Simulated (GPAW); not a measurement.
# TiSe2 (P-3m1) in GPAW: convergence with convergence criteria

Aim: find how far convergence criteria must go before the results for TiSe2 settle, at PBE. This setting moves, with any that are tied to it; all else stays.

The COD entry that gives the cell may itself be a prediction, so a difference from it is no test against experiment.

Everything below comes from runs of GPAW 26.7.0. Logs are shortened: lines on timing, memory, paths and dates and some standing lists are left out, and cuts for length are marked. The log counts tension as positive stress, the text compression.

**1. The structure**

Symmetry: P-3m1, No. 164, trigonal system. Conventional cell: a = 3.536 Å, b = 3.536 Å, c = 6.004 Å, α = 90.00°, β = 90.00°, γ = 120.00°. Around Se (site symmetry 3m) lie 3 Ti at 2.55 Å. Ti (site symmetry -3m) is surrounded by 6 Se at 2.55 Å.

**2. With convergence criteria density=0.001 energy=0.01 eigenstates=0.0001**

Contents of run.py:

```python
from ase import Atoms
from ase.dft.bandgap import bandgap
from ase.io import write
from ase.units import GPa
from gpaw import GPAW, PW

atoms = Atoms(['Se', 'Se', 'Ti'],
              cell=[[3.536, 0.0, 0.0],
                    [-1.768, 3.0622658278, 0.0],
                    [0.0, 0.0, 6.004]],
              scaled_positions=[[0.6666666667, 0.3333333333, 0.7448],
                                [0.3333333333, 0.6666666667, 0.2552],
                                [0.0, 0.0, 0.0]],
              pbc=True)

calc = GPAW(mode=PW(600),
            xc='PBE',
            kpts={'size': (7, 7, 4), 'gamma': True},
            occupations={'name': 'fermi-dirac', 'width': 0.05},
            nbands=24,
            convergence={'density': 0.001, 'energy': 0.01, 'eigenstates': 0.0001},
            maxiter=100,
            txt='gpaw.txt')
atoms.calc = calc
energy = atoms.get_potential_energy()
forces = atoms.get_forces()
stress = atoms.get_stress()
calc.write('gs.gpw')
write('result.traj', atoms)
print(f'Energy: {energy:.6f} eV')
print('Forces (eV/A):')
print(forces.round(4))
print('Stress (GPa):', (stress / GPa).round(3))
print('Fermi level:', round(calc.get_fermi_level(), 4), 'eV')
print(f'Gap: {bandgap(calc)[0]:.4f} eV, direct: {bandgap(calc, direct=True)[0]:.4f} eV')
```

Potentials or basis: GPAW PAW data sets (gpaw-data 1.2.1), pw.

Command:

```bash
$ OMP_NUM_THREADS=1 python run.py
```

gpaw.txt:

```text
__  _  _
 | _ |_)|_||  |
 |__||  | ||/\| - 26.7.0

Input parameters:
  mode=PW(ecut=600.0),
  convergence={'density': 0.001, 'energy': 0.01, 'eigenstates': 0.0001},
  kpts=MonkhorstPack(size=(7, 7, 4), gamma=True),
  maxiter=100,
  nbands=24,
  occupations=Occupations(name='fermi-dirac', width=0.05),
  xc=XC(name='PBE')

Diagonalizing LCAO Hamiltonian
Converting LCAO to pw mode

            Se

         Se

       Ti

Atoms  # Å, Bohr magnetons
|   | symbol |         x |        y |        z |    initial magnetic moments |
|---|--------|-----------|----------|----------|-----------------------------|
| 0 |     Se |  1.768000 | 1.020755 | 4.471779 | ( 0.0000,  0.0000,  0.0000) |
| 1 |     Se | -0.000000 | 2.041511 | 1.532221 | ( 0.0000,  0.0000,  0.0000) |
| 2 |     Ti |  0.000000 | 0.000000 | 0.000000 | ( 0.0000,  0.0000,  0.0000) |

Unit cell  # Å
| periodic |         x |        y |        z |  lengths |     angles |
|----------|-----------|----------|----------|----------|------------|
|      yes |  3.536000 | 0.000000 | 0.000000 | 3.536000 |  90.000000 |
|      yes | -1.768000 | 3.062266 | 0.000000 | 3.536000 |  90.000000 |
|      yes |  0.000000 | 0.000000 | 6.004000 | 6.004000 | 120.000000 |

Number of symmetries: 12
Symmetry operations  # r_c * U_cc + t_c -> r_c
|    | kind |            matrix            |
|----|------|------------------------------|
|  0 |  σ   |  1, 1, 0,  0,-1, 0,  0, 0, 1 |
|  1 |  S6  |  1, 1, 0, -1, 0, 0,  0, 0,-1 |
|  2 |  E   |  1, 0, 0,  0, 1, 0,  0, 0, 1 |
|  3 |  C2  |  1, 0, 0, -1,-1, 0,  0, 0,-1 |
|  4 |  C2  |  0, 1, 0,  1, 0, 0,  0, 0,-1 |
|  5 |  C3  |  0, 1, 0, -1,-1, 0,  0, 0, 1 |
|  6 |  S6  |  0,-1, 0,  1, 1, 0,  0, 0,-1 |
|  7 |  σ   |  0,-1, 0, -1, 0, 0,  0, 0, 1 |
|  8 |  σ   | -1, 0, 0,  1, 1, 0,  0, 0, 1 |
|  9 |  i   | -1, 0, 0,  0,-1, 0,  0, 0,-1 |
| 10 |  C3  | -1,-1, 0,  1, 0, 0,  0, 0, 1 |
| 11 |  C2  | -1,-1, 0,  0, 1, 0,  0, 0,-1 |

BZ-sampling:
  Number of BZ points: 196
  Number of IBZ points: 28

  Monkhorst-Pack size: [7, 7, 4]
  Monkhorst-Pack shift: [0.0, 0.0, 0.125]

K-points  # in reciprocal-cell coordinates
|     |                                coordinates |     weight |
|-----|--------------------------------------------|------------|
|   0 | (  0.00000000,   0.00000000,   0.00000000) | 0.00510204 |
|   1 | (  0.00000000,   0.00000000,   0.25000000) | 0.01020408 |
|   2 | (  0.00000000,   0.00000000,   0.50000000) | 0.00510204 |
|   3 | (  0.14285714,   0.00000000,  -0.25000000) | 0.03061224 |
|   4 | (  0.14285714,   0.00000000,   0.00000000) | 0.03061224 |
|   5 | (  0.14285714,   0.00000000,   0.25000000) | 0.03061224 |
|   6 | (  0.14285714,   0.00000000,   0.50000000) | 0.03061224 |
|   7 | (  0.28571429,  -0.14285714,   0.00000000) | 0.03061224 |
|   8 | (  0.28571429,  -0.14285714,   0.25000000) | 0.06122449 |
|   9 | (  0.28571429,  -0.14285714,   0.50000000) | 0.03061224 |
| ... |                                            |            |
|  27 | (  0.42857143,   0.42857143,   0.50000000) | 0.03061224 |

Plane wave coefficients: 2184
Cutoff: 600.0 eV

Spin-components: 1 (collinear spins)
Bands:           24
Projectors:      16
Spin-degeneracy: 2
Datatype:        complex128

Parallelization:
  kpt:    1
  domain: 1
  band:   1

Density:
  Valence electrons: 24.0
  Components: 1
  Grid points: [20 20 35]
  Charge: 0.0  # |e|

Potential:
  Grid points: [20 20 35]

species:
  Se:
    name:    Selenium
    Z:       34.0
    valence: 6
    core:    28
    charge:  0.0  # [|e|]
    compensation charges:
      type: gauss
      rc: 0.27  # [Å]
      lmax: 2
    cutoffs:
      filter: 1.77  # [Å]
      core: 2.67  # [Å]
    projectors
    | kind |    occ | energy [eV] | rcut [Å] |
    |------|--------|-------------|----------|
    |   4s |  2.000 |     -17.277 |    0.847 |
    |   4p |  4.000 |      -6.512 |    1.005 |
    |    s |        |       9.935 |    0.847 |
    |    p |        |      20.699 |    1.005 |
    |    d |        |       0.000 |    0.847 |

    Using partial waves for Se as LCAO basis

  Ti:
    name:    Titanium
    Z:       22.0
    valence: 12
    core:    10
    charge:  0.0  # [|e|]
    compensation charges:
      type: gauss
      rc: 0.38  # [Å]
      lmax: 2
    cutoffs:
      filter: 2.23  # [Å]
      core: 1.02  # [Å]
    projectors
    | kind |    occ | energy [eV] | rcut [Å] |
    |------|--------|-------------|----------|
    |   3s |  2.000 |     -62.623 |    1.270 |
    |   4s |  2.000 |      -4.466 |    1.270 |
    |   3p |  6.000 |     -38.862 |    1.058 |
    |   4p |  0.000 |      -1.466 |    1.058 |
    |   3d |  2.000 |      -4.258 |    1.058 |
    |    d |        |      22.953 |    1.058 |

    Using partial waves for Ti as LCAO basis

Reference energy: -155431.078543  # eV

eigensolver:
  PPCG
  Converge bands: occupied
  niter=2

density mixing:
  MSR1-Mixer
  Pratt-step length: 0.05
  Maximum mixing coefficient: 0.75
  Old densities: 10
  SVD Regularization: 0.005
  Good broyden scale: 1.0
  Trust region scale: 1.0
  Backstep threshold: 4.0
  History deletion threshold: 6.0
  Fourier metric: weight=20.0, sigma=0.015

occupation numbers:
  Fermi-Dirac:
    width: 0.0500  # eV

poisson solver:
  ecut: 4800.0  # eV

xc functional:
  name: PBE with 2 nearest neighbor stencil

convergence criteria:
- Maximum integral of absolute [dens]ity change: 0.001 electrons / valence electron
- Maximum [total energy] change in last 3 cyles: 0.01 eV / valence electron
- Maximum integral of absolute [eigenst]ate change: 0.0001 eV^2 / valence electron
maximum number of iterations: 100

SCF iterations
|iter     | |      energy | eigst |  dens |
|---------|-|-------------|-------|-------|
|iter:   1| |  -17.362761 | -0.11 |       |
|iter:   2| |  -17.232505 | -2.46 | -1.14 |
|iter:   3| |  -16.997382 | -2.09 | -1.21 |
|iter:   4| |  -16.983794 | -2.68 | -1.49 |
|iter:   5| |  -16.994988c| -3.24 | -1.83 |
|iter:   6| |  -16.987775c| -3.95 | -2.05 |
|iter:   7| |  -16.987743c| -4.72c| -2.99 |
|iter:   8| |  -16.987743c| -5.02c| -3.47c|

Converged in 8 steps
Energy contributions relative to reference atoms: (reference = -155431.078543)

Energy contributions:
  Kinetic:          24.851876
  Coulomb:         -25.882040
  Zero:              0.018110
  External:          0.000000
  Xc:              -15.971186
  Entropy:          -0.009006
  Spinorbit:         0.000000
  ----------------------------
  Free energy:     -16.992246
  Extrapolated:    -16.987743

dipole moment: (-5.639039, -9.767102, -19.149768)  # |e|*Ang

Fermi level: 6.361
Eigenvalues  # (at kpt = [0.000, 0.000, 0.000])
| band index |      eig [eV] | occ [0-2] |
|------------|---------------|-----------|
|          0 |       -51.244 |     2.000 |
|          1 |       -27.481 |     2.000 |
|          2 |       -27.472 |     2.000 |
|          3 |       -27.472 |     2.000 |
|          4 |        -7.612 |     2.000 |
|          5 |        -6.183 |     2.000 |
[... 9 lines left out ...]
|         15 |         9.666 |     0.000 |
|         16 |         9.666 |     0.000 |
|        ... |               |           |
|         23 |        18.672 |     0.000 |

No gap
No difference between direct/indirect transitions

Forces  # eV/Ang
|        x |        y |        z |
|----------|----------|----------|
|  0.00000 |  0.00000 | -0.11594 |  # Se   0
| -0.00000 | -0.00000 |  0.11594 |  # Se   1
|  0.00000 |  0.00000 |  0.00000 |  # Ti   2

Stress tensor  # eV/Ang^3
|         x |         y |         z |
|-----------|-----------|-----------|
| -0.005559 | -0.000000 |  0.000000 |
|  0.000000 | -0.005559 |  0.000000 |
|  0.000000 |  0.000000 | -0.014793 |

# Writing to gs.gpw (mode='')
```

It took 14 s on 1 thread of Arm Neoverse V2, shared host; peak memory 0.18 GiB.

What came out:

- Free energy: -16.9922 eV
- Pressure: 1.4 GPa
- Largest force: 0.116 eV/Å
- Band gap on the k mesh: none (metal or under the smearing width)

**3. With convergence criteria default**

Edit run.py of step 2 so:

```diff
@@ -20,3 +20,2 @@
             nbands=24,
-            convergence={'density': 0.001, 'energy': 0.01, 'eigenstates': 0.0001},
             maxiter=100,
```

Potentials or basis: GPAW PAW data sets (gpaw-data 1.2.1), pw.

Command:

```bash
$ OMP_NUM_THREADS=1 python run.py
```

Run time: 18 s. Hardware: 1 thread of Arm Neoverse V2, shared host; peak memory 0.18 GiB.

Results (log left out):

```yaml
Free_energy: -16.9922 eV
Pressure: 1.4 GPa
Largest_force: 0.112 eV/Å
Band_gap_on_the_k_mesh: none (metal or under the smearing width)
```

**4. With convergence criteria density=1e-05 energy=1e-05**

Edit run.py of step 3 so:

```diff
@@ -20,2 +20,3 @@
             nbands=24,
+            convergence={'density': 1e-05, 'energy': 1e-05},
             maxiter=100,
```

Command:

```bash
$ OMP_NUM_THREADS=1 python run.py
```

It took 20 s on 1 thread of Arm Neoverse V2, shared host; peak memory 0.18 GiB.

It converged, with:

- Free energy: -16.9922 eV
- Pressure: 1.4 GPa
- Largest force: 0.112 eV/Å
- Band gap on the k mesh: none (metal or under the smearing width)

**5. With convergence criteria density=1e-05 forces=0.0001**

Edit run.py of step 4 so:

```diff
@@ -20,3 +20,3 @@
             nbands=24,
-            convergence={'density': 1e-05, 'energy': 1e-05},
+            convergence={'density': 1e-05, 'forces': 0.0001},
             maxiter=100,
```

Command:

```bash
$ OMP_NUM_THREADS=1 python run.py
```

Wall time 21 s (1 thread of Arm Neoverse V2, shared host); peak memory 0.18 GiB.

Results (log left out):

| Property | Result |
| --- | --- |
| Free energy | -16.9922 eV |
| Pressure | 1.4 GPa |
| Largest force | 0.112 eV/Å |
| Band gap on the k mesh | none (metal or under the smearing width) |

**6. With convergence criteria density=1e-06 energy=1e-06 eigenstates=1e-10**

Edit run.py of step 5 so:

```diff
@@ -20,3 +20,3 @@
             nbands=24,
-            convergence={'density': 1e-05, 'forces': 0.0001},
+            convergence={'density': 1e-06, 'energy': 1e-06, 'eigenstates': 1e-10},
             maxiter=100,
```

Potentials or basis: GPAW PAW data sets (gpaw-data 1.2.1), pw.

Command:

```bash
$ OMP_NUM_THREADS=1 python run.py
```

Wall time 22 s (1 thread of Arm Neoverse V2, shared host); peak memory 0.18 GiB.

It converged, with:

```
Free energy            : -16.9922 eV
Pressure               : 1.4 GPa
Largest force          : 0.112 eV/Å
Band gap on the k mesh : none (metal or under the smearing width)
```

**7. Result**

```tsv
convergence criteria	energy less the tightest run, at zero smearing (meV/atom)	largest force (eV/Å)	SCF cycles	CPU time (s)	peak memory (GiB)
density=0.001 energy=0.01 eigenstates=0.0001	0.00	0.116	8	14	0.18
default	0.00	0.112	9	18	0.18
density=1e-05 energy=1e-05	0.00	0.112	11	20	0.18
density=1e-05 forces=0.0001	0.00	0.112	12	21	0.18
density=1e-06 energy=1e-06 eigenstates=1e-10	0.00	0.112	12	22	0.18
```

Against the tightest run, the energy stays within 1 meV/atom from density=0.001 energy=0.01 eigenstates=0.0001 on; the largest force stays within 0.005 eV/Å from density=0.001 energy=0.01 eigenstates=0.0001 on. The tightest run that finished is the yardstick and may itself not be fully converged.

Caveats: this functional lacks dispersion, which binds the layers, so the pressure and a relaxed spacing across them are unreliable.
